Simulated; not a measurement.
A plane-wave DFT run (scalar-relativistic PAW potentials unless the input names others): input and command.

```yaml
crystal:
  lattice:
    - [3.2693322436, 0.0, 0.0]
    - [-1.6346661218, 2.8313247764, 0.0]
    - [0.0, 0.0, 31.4378149134]
  atoms:
    - { symbol: Se, position: [0.6666666667, 0.3333333333, 0.2385661987] }
    - { symbol: Mo, position: [0.3333333333, 0.6666666667, 0.2915058788] }
    - { symbol: Se, position: [0.6666666667, 0.3333333333, 0.3444455589] }
    - { symbol: Se, position: [0.3333333333, 0.6666666667, 0.4470603199] }
    - { symbol: Mo, position: [0.6666666667, 0.3333333333, 0.5] }
    - { symbol: Se, position: [0.3333333333, 0.6666666667, 0.5529396801] }
    - { symbol: Se, position: [0.6666666667, 0.3333333333, 0.6555544411] }
    - { symbol: Mo, position: [0.3333333333, 0.6666666667, 0.7084941212] }
    - { symbol: Se, position: [0.6666666667, 0.3333333333, 0.7614338013] }
basis:
  ecutwfc: 420
kpoints:
  mp_grid: { grid: [9, 9, 1] }
hamiltonian:
  xc: lda
scf:
  occupations: { method: gaussian, width: 0.05 }
  max_iter: 2
output:
  forces: true
  eigenvalues: true
  stress: true
efield:
  axis: 3
  dipole_correction: true
  ramp_width: 0.04
```

```bash
dft run input.yaml --threads 2 --pin off --max-ram 5120MiB --backend cpu --events-out ev --progress --plain --runs-dir out
```

Abridged log:
```
Pseudopotentials: kind: paw
Pseudopotential: Se, paw, valence charge 16, recommended cutoff 420 eV (normal)
Pseudopotential: Mo, paw, valence charge 14, recommended cutoff 420 eV (normal)
Functional definition: SPW92
Crystal: 9 atoms, lattice volume = 291.005 Å³
Basis set: ecut = 420 eV, 5817 PW (Γ)
Bands: 83, of which v1, the nominal top of the filled ones, is band 69 counted from 1 (68 counted from 0)
Symmetry: 6 space group operations
k-points: 12 of 81 (time reversal used)
Initial density: superposition of atomic densities (neutral atoms: chi_scale 0, normalization atom), corrected by the library's trained network
Initial wavefunctions: pseudopotential atomic-orbital guess
Functional: x = slater, c = lda
SCF iter   1: F=—  HF=-46834.536109 eV  |F-HF|=—  |Δ(HF+E_count)|=         —  Δρ=6.14e-3  dr2=1.96e-1  ethr=1.77e-3  p=0.000 e·Å  D=2.84e-13 V/Å  ΔV_dip= 0.00 eV  dr2_dipole=9.25e-15  V_vac-E_F(+/−)=4.45/4.45 eV  ⟨swp⟩=7.8  Hψ=10275  notcnv=0
efield: sawtooth ramp at fractional position 0.9800 (placed from the atoms, in the widest stretch of the axis that holds none; the zero of the levels goes with the place), width 0.0400; the density the first Hamiltonian is built on has a dipole p = 0.000 e·Å; the dipole correction subtracts the counter field D = 2.84e-13 V/Å, which shifts the + side's vacuum level by  0.00 eV against the − side's; the planar-averaged density in the ramp window peaks in size at 5.6e-5 e/Å³
SCF iter   2: F=—  HF=-46834.527316 eV  |F-HF|=—  |Δ(HF+E_count)|=   8.79e-3  Δρ=3.34e-3  dr2=6.46e-2  ethr=1.42e-4  p=0.000 e·Å  D=1.29e-8 V/Å  ΔV_dip= 0.00 eV  dr2_dipole=7.29e-15  V_vac-E_F(+/−)=4.84/4.84 eV  ⟨swp⟩=7.9  Hψ=6417  notcnv=0
WARN: efield: at this solve's end the planar-averaged density reaches 4.34e-5 e/Å³ inside the ramp window [0.9482, 0.0518] (bound 1e-5 e/Å³), and -3.87e-5 e/Å³ on another of its planes; by the running means of the window's planes the mean density over a ramp is at most 1.08e-5 e/Å³, which is held to the bound (the quickstart, § The vacuum guard, A window that rings); the window's nearer edge stands 5.87 Å from this solve's nearest atom along the axis. Its work functions, free energy, forces, stress, dipole, levels and responses can be off, and this figure does not tell by how much. A short vac ...
```

What should be changed?

The fault is too few SCF iterations (scf.max_iter: not typed → 2, the first being the value of the sound run). Setting it back cures it. The log, from which this was withheld above, says: «Error: did not converge after 2 iterations: dr2 = 6.46e-2 (threshold 1.00e-7), under the density mixer `msr1`, which `scf.mixing.algorithm: auto` chose by the deck's other keys (type `scf.mixing.algorithm: msr1` to keep it); raise `scf.max_iter`, which need not help a stalled SCF, or adjust the mixing (`scf.mixing`) or, under a smearing, its width (`scf.occupations.width` …» The run stopped without converging. A reference run from the same start on usual settings converged with pressure -1.61 GPa (averaged over a cell that holds vacuum), largest force 0.301 eV/Å, gap on the mesh 1.14 eV.

It took 5.3 s on 2 threads of Intel(R) Xeon(R) 6975P-C (Granite Rapids), on a shared host, peak memory 0.66 GiB.